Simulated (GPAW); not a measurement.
Input of a GPAW 26.7.0 run:

The input run.py:

```python
import numpy as np
from ase import Atoms
from ase.dft.bandgap import bandgap
from ase.io import write
from gpaw import GPAW, PW
from gpaw.response.df import DielectricFunction

atoms = Atoms(['Se', 'Mg'],
              cell=[[0.0, 2.9689276942, 2.9689276942],
                    [2.9689276942, 0.0, 2.9689276942],
                    [2.9689276942, 2.9689276942, 0.0]],
              scaled_positions=[[0.75, 0.75, 0.75],
                                [0.0, 0.0, 0.0]],
              pbc=True)

calc = GPAW(mode=PW(600),
            xc='GLLBSC',
            kpts={'size': (6, 6, 6), 'gamma': True},
            occupations={'name': 'fermi-dirac', 'width': 0.001},
            nbands=16,
            convergence={'density': 1e-06},
            maxiter=150,
            txt='gpaw.txt')
atoms.calc = calc
energy = atoms.get_potential_energy()
calc.write('gs.gpw')
write('result.traj', atoms)
print('Fermi level:', round(calc.get_fermi_level(), 4), 'eV')
print(f'Gap: {bandgap(calc)[0]:.4f} eV, direct: {bandgap(calc, direct=True)[0]:.4f} eV')

for size in [(14, 14, 14), (20, 20, 20)]:
    name = 'x'.join(str(n) for n in size)
    dense = calc.fixed_density(kpts={'size': size, 'gamma': True},
                               nbands=30, convergence={'bands': 24, 'eigenstates': 1e-7},
                               update_fermi_level=True, txt=f'dense-{name}.txt')
    dense.write(f'{name}.gpw', mode='all')
    df = DielectricFunction(f'{name}.gpw', frequencies=np.array([0.0]), hilbert=False, eta=0.001,
                            ecut=80, nbands=24, intraband=False, txt=f'df-{name}.txt')
    for xc in ['RPA', 'LR0.3', 'ALDA_X']:
        for direction in ['x', 'y', 'z', [0, 1, 1], [1, 0, 1], [1, 1, 0]]:
            e0, e = df.get_macroscopic_dielectric_constant(xc=xc, direction=direction)
            print(f'{name} {xc} {direction}: {e0:.4f} without, {e:.4f} with local fields')
```

Potentials or basis: the program's PAW data sets (release 1.2.1) made for this functional, pw.

The run is started by

```sh
$ OMP_NUM_THREADS=1 python run.py
```

(1) What does it give for the electronic dielectric tensor (diagonal)?

(2) Predict the band gap on the k mesh, Kohn-Sham part alone.

## Answers

(1) 3.62.

(2) 3.39 eV, direct.

Caveat: a model potential gives levels but no total energy; the long-wavelength limit can be off by a per cent or two; response on these states lacks terms of the Hamiltonian.

The GPAW run behind this (2 atoms in its input) needed 5.4 min of wall time on one thread of Arm Neoverse V1. The host was shared with other jobs.
